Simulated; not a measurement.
Crystal: SrN2.

```xyz
3
Lattice="-1.9055 1.9055 3.1450 1.9055 -1.9055 3.1450 1.9055 1.9055 -3.1450" Properties=species:S:1:pos:R:3 pbc="T T T"
Sr    0.0000    0.0000    0.0000
N     0.0000    0.0000    2.5205
N     0.0000    0.0000    3.7696
```

The cell comes from a database or a generator and needn't be the stable form of this composition.

Program: an electronic-structure code. Alike in all runs: task single point; level HSE06 form with a typed share of exact exchange; potentials or basis built-in PAW; no spin polarisation; cell as given; k mesh 5 × 5 × 5; cutoff (eV) 420; smearing fermi-dirac 0.05 eV; the mesh is coarse, so values aren't converged.

Order these runs on this cell by their pressure, lowest first.
A. share of exact exchange 0.15
B. share of exact exchange 0.5
C. share of exact exchange 0.3

B (-5.4 GPa), C (-2.8 GPa), A (-0.8 GPa).

Caveats: all runs use coarse meshes; the PAW data sets come from PBE, with cores solved anew for the run's functional, which leaves a small shift of forces and pressure; the thresholds are loose for stress.

Timing: 3 timed runs behind this (inputs of 3 atoms) took 15 to 18 s of wall time each, on 2 threads of Intel Xeon Platinum 8223CL (Skylake/Cascade Lake). The hosts were shared, and the program was a development build.
